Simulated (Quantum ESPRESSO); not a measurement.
# LaN (P4/nmm) in Quantum ESPRESSO: notebook

Runs on LaN. Level: PBEsol. Tasks: phonons.

Program: Quantum ESPRESSO 7.5. These are calculated values, not measurements. Logs are shortened: lines on timing, memory, paths and dates and some standing lists are left out, and cuts for length are marked.

## (1) Starting point

The structure is tetragonal, space group P4/nmm (No. 129). Conventional cell: a = 4.458 Å, b = 4.458 Å, c = 3.756 Å, α = 90.00°, β = 90.00°, γ = 90.00°. La (site symmetry 4mm) has 4 N at 2.44 Å as nearest neighbours. N (site symmetry -4m2) has 4 La at 2.44 Å as nearest neighbours.

The cell comes from a database or a generator and needn't be the stable form of this composition.

## (2) Phonons, PBEsol, target pressure -3 GPa, at which the enthalpy is minimised

Contents of pw.in:

```
&CONTROL
  calculation = 'scf'
  prefix = 'pwscf'
  outdir = './tmp'
  pseudo_dir = './pseudo'
  tprnfor = .true.
  tstress = .true.
  disk_io = 'low'
/
&SYSTEM
  ibrav = 0
  celldm(1) = 8
  nat = 4
  ntyp = 2
  ecutwfc = 45
  ecutrho = 360
  nbnd = 24
  occupations = 'smearing'
  smearing = 'fd'
  degauss = 0.00367493
/
&ELECTRONS
  conv_thr = 8d-10
  electron_maxstep = 120
  mixing_beta = 0.5
/
ATOMIC_SPECIES
La   138.9055 la_pbesol_v1.uspp.F.UPF
N     14.0070 n_pbesol_v1.2.uspp.F.UPF
CELL_PARAMETERS alat
  1.0531644475940   0.0000000000000   0.0000000000000
  0.0000000000000   1.0531644475940   0.0000000000000
  0.0000000000000   0.0000000000000   0.8872521630302
ATOMIC_POSITIONS crystal
La     0.0000000000    0.5000000000    0.7385100000
La     0.5000000000    0.0000000000    0.2614900000
N      0.0000000000    0.0000000000    0.0000000000
N      0.5000000000    0.5000000000    0.0000000000
K_POINTS automatic
4 4 4 1 1 1
```

Contents of relax.in:

```
&CONTROL
  calculation = 'vc-relax'
  prefix = 'pwscf'
  outdir = './tmp'
  pseudo_dir = './pseudo'
  tprnfor = .true.
  tstress = .true.
  disk_io = 'low'
  nstep = 40
  forc_conv_thr = 0.0001
  etot_conv_thr = 1d-06
/
&SYSTEM
  ibrav = 0
  celldm(1) = 8
  nat = 4
  ntyp = 2
  ecutwfc = 45
  ecutrho = 360
  nbnd = 24
  occupations = 'smearing'
  smearing = 'fd'
  degauss = 0.00367493
/
&ELECTRONS
  conv_thr = 8d-10
  electron_maxstep = 120
  mixing_beta = 0.5
/
&IONS
  ion_dynamics = 'bfgs'
/
&CELL
  cell_dynamics = 'bfgs'
  press = -30
  press_conv_thr = 0.2
/
ATOMIC_SPECIES
La   138.9055 la_pbesol_v1.uspp.F.UPF
N     14.0070 n_pbesol_v1.2.uspp.F.UPF
CELL_PARAMETERS alat
  1.0531644475940   0.0000000000000   0.0000000000000
  0.0000000000000   1.0531644475940   0.0000000000000
  0.0000000000000   0.0000000000000   0.8872521630302
ATOMIC_POSITIONS crystal
La     0.0000000000    0.5000000000    0.7385100000
La     0.5000000000    0.0000000000    0.2614900000
N      0.0000000000    0.0000000000    0.0000000000
N      0.5000000000    0.5000000000    0.0000000000
K_POINTS automatic
4 4 4 1 1 1
```

Contents of gamma.in:

```
&CONTROL
  calculation = 'bands'
  prefix = 'pwscf'
  outdir = './tmp'
  pseudo_dir = './pseudo'
  disk_io = 'low'
  verbosity = 'high'
/
&SYSTEM
  ibrav = 0
  celldm(1) = 8
  nat = 4
  ntyp = 2
  ecutwfc = 45
  ecutrho = 360
  nbnd = 24
  occupations = 'smearing'
  smearing = 'fd'
  degauss = 0.00367493
/
&ELECTRONS
  conv_thr = 1d-08
  electron_maxstep = 120
  mixing_beta = 0.5
  diago_full_acc = .true.
  startingwfc = 'random'
/
ATOMIC_SPECIES
La   138.9055 la_pbesol_v1.uspp.F.UPF
N     14.0070 n_pbesol_v1.2.uspp.F.UPF
CELL_PARAMETERS alat
  1.0507331008287   0.0000000000000   0.0000000000000
  0.0000000000000   1.0507331008287   0.0000000000000
  0.0000000000000   0.0000000000000   0.8984801261116
ATOMIC_POSITIONS crystal
La     0.0000000000    0.5000000000    0.7446302655
La     0.5000000000    0.0000000000    0.2553697345
N      0.0000000000    0.0000000000    0.0000000000
N      0.5000000000    0.5000000000    0.0000000000
K_POINTS crystal
1
0.0 0.0 0.0 1
```

Contents of scf2.in:

```
&CONTROL
  calculation = 'scf'
  prefix = 'pwscf'
  outdir = './tmp'
  pseudo_dir = './pseudo'
  tprnfor = .true.
  tstress = .true.
  disk_io = 'low'
/
&SYSTEM
  ibrav = 0
  celldm(1) = 8
  nat = 4
  ntyp = 2
  ecutwfc = 45
  ecutrho = 360
  nbnd = 24
  occupations = 'fixed'
/
&ELECTRONS
  conv_thr = 1d-13
  electron_maxstep = 120
  mixing_beta = 0.5
  startingpot = 'file'
/
ATOMIC_SPECIES
La   138.9055 la_pbesol_v1.uspp.F.UPF
N     14.0070 n_pbesol_v1.2.uspp.F.UPF
CELL_PARAMETERS alat
  1.0507331008287   0.0000000000000   0.0000000000000
  0.0000000000000   1.0507331008287   0.0000000000000
  0.0000000000000   0.0000000000000   0.8984801261116
ATOMIC_POSITIONS crystal
La     0.0000000000    0.5000000000    0.7446302655
La     0.5000000000    0.0000000000    0.2553697345
N      0.0000000000    0.0000000000    0.0000000000
N      0.5000000000    0.5000000000    0.0000000000
K_POINTS automatic
4 4 4 1 1 1
```

Contents of ph.in:

```
phonons of LaN
&INPUTPH
  prefix = 'pwscf'
  outdir = './tmp'
  tr2_ph = 1d-18
  fildyn = 'dyn'
  niter_ph = 90
  alpha_mix(1) = 0.7
  epsil = True
/
0.0000000000 0.0000000000 0.0000000000
```

Contents of dynmat.in:

```
&INPUT
  fildyn = 'dyn'
  asr = 'crystal'
  lperm = .true.
  filout = 'dynmat.disp'
  fileig = 'dynmat.eig'
/
```

Contents of dynmat_lo.in:

```
&INPUT
  fildyn = 'dyn'
  asr = 'crystal'
  filout = 'dynmat_lo.disp'
  fileig = 'dynmat_lo.eig'
  q(1) = 0
  q(2) = 0
  q(3) = 1
/
```

Potentials or basis: GBRV 1.5 PBEsol.

Started as:

```bash
$ OMP_NUM_THREADS=1 pw.x -in pw.in > pw.out
$ OMP_NUM_THREADS=1 pw.x -in relax.in > relax.out
$ OMP_NUM_THREADS=1 pw.x -in gamma.in > gamma.out
$ OMP_NUM_THREADS=1 pw.x -in scf2.in > scf2.out
$ OMP_NUM_THREADS=1 ph.x -in ph.in > ph.out
$ OMP_NUM_THREADS=1 dynmat.x -in dynmat.in > dynmat.out
$ OMP_NUM_THREADS=1 dynmat.x -in dynmat_lo.in > dynmat_lo.out
```

pw.out:

```text
This program is part of the open-source Quantum ESPRESSO suite
     for quantum simulation of materials; please cite
[... 9 lines left out ...]
     --------------------
     sticks:   dense  smooth     PW     G-vecs:    dense   smooth      PW
     Sum        2025    1005    293                58099    20515    3181

     Using Slab Decomposition

     bravais-lattice index     =            0
     lattice parameter (alat)  =       8.0000  a.u.
     unit-cell volume          =     503.8594 (a.u.)^3
     number of atoms/cell      =            4
     number of atomic types    =            2
     number of electrons       =        32.00
     number of Kohn-Sham states=           24
     kinetic-energy cutoff     =      45.0000  Ry
     charge density cutoff     =     360.0000  Ry
     scf convergence threshold =      8.0E-10
     mixing beta               =       0.5000
     number of iterations used =            8  plain     mixing
     Exchange-correlation= SLA  PW   PSX  PSC
                           (   1   4  10   8   0   0   0)

     celldm(1)=   8.000000  celldm(2)=   0.000000  celldm(3)=   0.000000
     celldm(4)=   0.000000  celldm(5)=   0.000000  celldm(6)=   0.000000

     crystal axes: (cart. coord. in units of alat)
               a(1) = (   1.053164   0.000000   0.000000 )
               a(2) = (   0.000000   1.053164   0.000000 )
               a(3) = (   0.000000   0.000000   0.887252 )

     reciprocal axes: (cart. coord. in units 2 pi/alat)
               b(1) = (  0.949519  0.000000  0.000000 )
               b(2) = (  0.000000  0.949519  0.000000 )
               b(3) = (  0.000000  0.000000  1.127075 )

     PseudoPot. # 1 for La read from file:
     la_pbesol_v1.uspp.F.UPF
     Pseudo is Ultrasoft + core correction, Zval = 11.0
     Generated by new atomic code, or converted to UPF format
     Using radial grid of  995 points,  8 beta functions with:
                l(1) =   0
                l(2) =   0
                l(3) =   1
                l(4) =   1
                l(5) =   2
                l(6) =   2
                l(7) =   3
                l(8) =   3
     Q(r) pseudized with  8 coefficients,  rinner =    1.700   1.700   1.700
                                                       1.700   1.700   1.700
                                                       1.700

     PseudoPot. # 2 for N  read from file:
     n_pbesol_v1.2.uspp.F.UPF
     Pseudo is Ultrasoft + core correction, Zval =  5.0
     Generated by new atomic code, or converted to UPF format
     Using radial grid of  729 points,  4 beta functions with:
                l(1) =   0
                l(2) =   0
                l(3) =   1
                l(4) =   1
     Q(r) pseudized with  8 coefficients,  rinner =    0.900   0.900   0.900

     atomic species   valence    mass     pseudopotential
     La               11.00   138.90550     La( 1.00)
     N                 5.00    14.00700     N ( 1.00)

     16 Sym. Ops., with inversion, found ( 8 have fractional translation)

   Cartesian axes

     site n.     atom                  positions (alat units)
         1        La     tau(   1) = (   0.0000000   0.5265822   0.6552446  )
         2        La     tau(   2) = (   0.5265822   0.0000000   0.2320076  )
         3        N      tau(   3) = (   0.0000000   0.0000000   0.0000000  )
         4        N      tau(   4) = (   0.5265822   0.5265822   0.0000000  )

     number of k points=     6  Fermi-Dirac smearing, width (Ry)=  0.0037
                       cart. coord. in units 2pi/alat
        k(    1) = (   0.1186899   0.1186899   0.1408844), wk =   0.2500000
        k(    2) = (   0.1186899   0.1186899   0.4226532), wk =   0.2500000
        k(    3) = (   0.1186899   0.3560697   0.1408844), wk =   0.5000000
        k(    4) = (   0.1186899   0.3560697   0.4226532), wk =   0.5000000
        k(    5) = (   0.3560697   0.3560697   0.1408844), wk =   0.2500000
        k(    6) = (   0.3560697   0.3560697   0.4226532), wk =   0.2500000

     Dense  grid:    58099 G-vectors     FFT dimensions: (  54,  54,  45)

     Smooth grid:    20515 G-vectors     FFT dimensions: (  36,  36,  32)

     Check: negative core charge=   -0.000001

     Initial potential from superposition of free atoms

     starting charge      31.9412, renormalised to      32.0000

     negative rho (up, down):  1.500E-01 0.000E+00
     Starting wfcs are   48 randomized atomic wfcs

     Self-consistent Calculation

     iteration #  1     ecut=    45.00 Ry     beta= 0.50
     Davidson diagonalization with overlap
     ethr =  1.00E-02,  avg # of iterations =  2.0

     negative rho (up, down):  1.439E-01 0.000E+00

     total energy              =    -244.09681208 Ry
     estimated scf accuracy    <       1.90476478 Ry

     iteration #  2     ecut=    45.00 Ry     beta= 0.50
     Davidson diagonalization with overlap
     ethr =  5.95E-03,  avg # of iterations =  4.5

     negative rho (up, down):  1.004E-01 0.000E+00

     total energy              =    -244.40794389 Ry
     estimated scf accuracy    <       3.13543038 Ry

     iteration #  3     ecut=    45.00 Ry     beta= 0.50
     Davidson diagonalization with overlap
     ethr =  5.95E-03,  avg # of iterations =  4.0

     negative rho (up, down):  9.875E-02 0.000E+00

     total energy              =    -244.90235274 Ry
     estimated scf accuracy    <       0.03291643 Ry

     iteration #  4     ecut=    45.00 Ry     beta= 0.50
     Davidson diagonalization with overlap
     ethr =  1.03E-04,  avg # of iterations =  5.3
[... 15 lines left out ...]
     iteration #  6     ecut=    45.00 Ry     beta= 0.50
     Davidson diagonalization with overlap
     ethr =  6.25E-05,  avg # of iterations =  1.5

     negative rho (up, down):  9.536E-02 0.000E+00

     total energy              =    -244.93343998 Ry
     estimated scf accuracy    <       0.00472256 Ry

     iteration #  7     ecut=    45.00 Ry     beta= 0.50
     Davidson diagonalization with overlap
     ethr =  1.48E-05,  avg # of iterations =  3.5

     negative rho (up, down):  9.533E-02 0.000E+00

     total energy              =    -244.93394472 Ry
     estimated scf accuracy    <       0.00043389 Ry

     iteration #  8     ecut=    45.00 Ry     beta= 0.50
     Davidson diagonalization with overlap
     c_bands:  1 eigenvalues not converged
     ethr =  1.36E-06,  avg # of iterations = 15.8

     negative rho (up, down):  9.547E-02 0.000E+00

     total energy              =    -244.93423914 Ry
     estimated scf accuracy    <       0.00056154 Ry

     iteration #  9     ecut=    45.00 Ry     beta= 0.50
     Davidson diagonalization with overlap
     ethr =  1.36E-06,  avg # of iterations =  1.3

     negative rho (up, down):  9.572E-02 0.000E+00

     total energy              =    -244.93420852 Ry
     estimated scf accuracy    <       0.00017138 Ry

     iteration # 10     ecut=    45.00 Ry     beta= 0.50
     Davidson diagonalization with overlap
     ethr =  5.36E-07,  avg # of iterations =  3.3

     negative rho (up, down):  9.579E-02 0.000E+00

     total energy              =    -244.93424651 Ry
     estimated scf accuracy    <       0.00000028 Ry

     iteration # 11     ecut=    45.00 Ry     beta= 0.50
     Davidson diagonalization with overlap
     ethr =  8.61E-10,  avg # of iterations =  6.5

     negative rho (up, down):  9.573E-02 0.000E+00
[... 26 lines left out ...]
     negative rho (up, down):  9.572E-02 0.000E+00

     total energy              =    -244.93424908 Ry
     estimated scf accuracy    <       0.00000002 Ry

     iteration # 15     ecut=    45.00 Ry     beta= 0.50
     Davidson diagonalization with overlap
     ethr =  6.38E-11,  avg # of iterations =  1.0

     negative rho (up, down):  9.572E-02 0.000E+00

     total energy              =    -244.93424908 Ry
     estimated scf accuracy    <          7.3E-09 Ry

     iteration # 16     ecut=    45.00 Ry     beta= 0.50
     Davidson diagonalization with overlap
     ethr =  2.28E-11,  avg # of iterations =  2.3

     negative rho (up, down):  9.572E-02 0.000E+00

     End of self-consistent calculation

          k = 0.1187 0.1187 0.1409 (  2570 PWs)   bands (ev):

   -19.4579 -19.1411  -3.9719  -3.8460  -3.4856  -3.0045  -2.5889  -2.5876
     0.1194   0.9252   9.2351  10.0417  10.4233  10.6927  10.8640  11.6516
    13.9718  14.1611  14.6910  14.8855  15.2196  15.5198  15.5893  15.6330

          k = 0.1187 0.1187 0.4227 (  2555 PWs)   bands (ev):

   -19.3179 -19.1846  -4.3597  -3.6486  -3.5524  -3.0744  -2.9298  -2.7878
     0.2384   1.1588   8.8292   9.1081  10.1323  10.1533  10.6396  10.9932
    14.6096  15.1318  15.2825  15.5765  15.6289  15.8087  15.8181  15.9611

          k = 0.1187 0.3561 0.1409 (  2573 PWs)   bands (ev):

   -19.3561 -19.2244  -4.3599  -4.1750  -3.3153  -2.9904  -2.8748  -2.6780
     1.1091   1.5051   9.7966   9.9593  10.0667  10.2463  10.7389  11.4083
    14.0432  14.1060  14.6117  14.8740  15.0927  15.4421  15.7037  15.7914

          k = 0.1187 0.3561 0.4227 (  2561 PWs)   bands (ev):

   -19.2676 -19.2121  -4.5610  -4.3172  -3.4040  -3.0727  -2.8450  -2.8097
     1.0249   1.3057   9.1237   9.4631  10.0528  10.1621  10.6840  11.1530
    14.9105  15.1602  15.2101  15.4316  15.5351  15.6776  15.7657  15.8346

          k = 0.3561 0.3561 0.1409 (  2571 PWs)   bands (ev):

   -19.3055 -19.2506  -4.8345  -4.7561  -3.1231  -2.9127  -2.6426  -2.5503
     1.7850   1.9565   9.2229   9.4006  10.1367  10.5233  10.7200  11.5514
    13.8574  14.0570  14.6986  14.7021  15.4263  15.5700  15.6811  15.7402

          k = 0.3561 0.3561 0.4227 (  2568 PWs)   bands (ev):

   -19.2399 -19.2168  -4.5171  -4.3403  -3.7440  -3.3226  -3.0903  -2.9042
     1.7879   1.8652   9.3669   9.8324  10.1018  10.5593  10.9362  11.4175
    14.5808  14.7603  14.7850  15.2618  15.5280  15.5976  15.6308  15.7180

     the Fermi energy is    12.7623 ev

!    total energy              =    -244.93424908 Ry
     estimated scf accuracy    <          7.7E-11 Ry
     smearing contrib. (-TS)   =      -0.00000000 Ry
     internal energy E=F+TS    =    -244.93424908 Ry

     The total energy is F=E-TS. E is the sum of the following terms:
     one-electron contribution =      -2.22052190 Ry
     hartree contribution      =      20.83875559 Ry
     xc contribution           =    -108.63109843 Ry
     ewald contribution        =    -154.92138435 Ry

     convergence has been achieved in  16 iterations

     negative rho (up, down):  9.572E-02 0.000E+00

     Forces acting on atoms (cartesian axes, Ry/au):

     atom    1 type  1   force =     0.00000000    0.00000000    0.00570203
     atom    2 type  1   force =     0.00000000    0.00000000   -0.00570203
     atom    3 type  2   force =     0.00000000    0.00000000    0.00000000
     atom    4 type  2   force =     0.00000000    0.00000000   -0.00000000

     Total force =     0.008064     Total SCF correction =     0.000007

     Computing stress (Cartesian axis) and pressure

     negative rho (up, down):  9.572E-02 0.000E+00
          total   stress  (Ry/bohr**3)                   (kbar)     P=      -37.85
  -0.00027682   0.00000000   0.00000000          -40.72        0.00        0.00
   0.00000000  -0.00027682   0.00000000            0.00      -40.72        0.00
   0.00000000   0.00000000  -0.00021817            0.00        0.00      -32.09

=------------------------------------------------------------------------------=
   JOB DONE.
=------------------------------------------------------------------------------=
```

Wall time 18 min (1 thread of Intel Xeon Platinum 8375C at 2.90GHz (Ice Lake), shared host); peak memory 0.61 GiB.

What came out:

```yaml
Free_energy: -3332.4931 eV
Relaxed_volume: 18.82 Å³/atom
Relaxed_cell: a = 4.448 Å, b = 4.448 Å, c = 3.804 Å, α = 90.00°, β = 90.00°, γ = 90.00°
Space_group_after_relaxing_to_0.05_Å: P4/nmm (No. 129)
Pressure_after_relaxing: -3.0 GPa
Electronic_dielectric_tensor_diagonal: 11.00, 11.00, 7.29
Born_charges_mean_of_the_diagonal: La +4.00; N -4.05 e
Highest_phonon_frequency_at_Γ_LO-TO_splitting_left_out: 408 cm⁻¹
Static_dielectric_tensor_diagonal: 43.81, 43.81, 12.64
```

The path:
| step | energy change (eV) | largest force (eV/Å) | pressure (GPa) | volume (Å³) |
| --- | --- | --- | --- | --- |
| 1 | 0.0000 | 0.1466 | -3.78 | 74.66 |
| 2 | -0.0075 | 0.0676 | -3.18 | 74.37 |
| 3 | -0.0103 | 0.0230 | -2.83 | 74.24 |
| 4 | -0.0101 | 0.0127 | -2.75 | 74.26 |
| 5 | -0.0088 | 0.0082 | -2.72 | 74.35 |
| 6 | -0.0062 | 0.0070 | -2.74 | 74.50 |
| 7 | -0.0016 | 0.0089 | -2.81 | 74.77 |
| 8 | 0.0049 | 0.0122 | -2.93 | 75.13 |
| 9 | 0.0064 | 0.0115 | -2.98 | 75.21 |
| 10 | 0.0077 | 0.0068 | -3.02 | 75.29 |
| 11 | 0.0075 | 0.0028 | -3.02 | 75.28 |
| 12 | 0.0072 | 0.0006 | -3.00 | 75.26 |

Final structure:
```cif
data_structure
_symmetry_space_group_name_H-M 'P 1'
_symmetry_Int_Tables_number 1
_cell_length_a 4.4482
_cell_length_b 4.4482
_cell_length_c 3.8036
_cell_angle_alpha 90.000
_cell_angle_beta 90.000
_cell_angle_gamma 90.000
_cell_volume 75.26
loop_
_atom_site_label
_atom_site_type_symbol
_atom_site_fract_x
_atom_site_fract_y
_atom_site_fract_z
_atom_site_occupancy
La1 La 0.00000 0.50000 0.74463 1
La2 La 0.50000 0.00000 0.25537 1
N1 N 0.00000 0.00000 0.00000 1
N2 N 0.50000 0.50000 0.00000 1
```

Levels at points of the mesh, in eV from the valence-band top:
| k point | band 13 | band 14 | band 15 | band 16 | band 17 | band 18 | band 19 | band 20 |
| --- | --- | --- | --- | --- | --- | --- | --- | --- |
| (0.12, 0.12, 0.12) | -1.20 | -0.97 | -0.80 | 0.00 | 2.39 | 2.46 | 3.09 | 3.25 |

Phonon frequencies in cm⁻¹ (negative: imaginary):
```tsv
q point	frequencies
(0.000, 0.000, 0.000)	-4 -2 -2 151 151 156 200 269 269 344 408 408
```

Electronic dielectric tensor:
```
11.00  0.00  0.00
 0.00 11.00  0.00
 0.00  0.00  7.29
```

Born effective charge tensors (e):
atom 1, La
```
4.76 0.00 0.00
0.00 4.76 0.00
0.00 0.00 2.50
```
atom 2, La
```
4.76 0.00 0.00
0.00 4.76 0.00
0.00 0.00 2.50
```
atom 3, N
```
-4.84  0.00  0.00
 0.00 -4.84  0.00
 0.00  0.00 -2.47
```
atom 4, N
```
-4.84  0.00  0.00
 0.00 -4.84  0.00
 0.00  0.00 -2.47
```

Optical modes at Γ, degenerate ones joined, polar ones without the macroscopic field:
| cm⁻¹ | components | symmetry | active in | IR intensity, summed ((D/Å)²/amu) |
| --- | --- | --- | --- | --- |
| 151 | 2 | Eg | Raman | 0.00 |
| 156 | 1 | A1g | Raman | 0.00 |
| 200 | 1 | B1g | Raman | 0.00 |
| 269 | 2 | Eu | IR | 167.11 |
| 344 | 1 | A2u | IR | 22.38 |
| 408 | 2 | Eg | Raman | 0.00 |

Zone-centre frequencies without and with the macroscopic field along z (cm⁻¹):
|  | optical modes in rising order |
| --- | --- |
| without | 151 151 156 200 269 269 344 408 408 |
| with the field | 151 151 156 200 269 269 408 408 453 |

Static dielectric tensor, electrons and zone-centre modes:
```
43.81  0.00  0.00
 0.00 43.81  0.00
 0.00  0.00 12.64
```

Caveat: the mesh is thin for the dielectric tensor, Born charges and intensities, which usually come out too large; the cell is more than 3 GPa from zero pressure, which shifts response properties; the Born charges break their sum rule by 0.10 e, a sign of too thin a mesh.

[end of part 1 of 3]
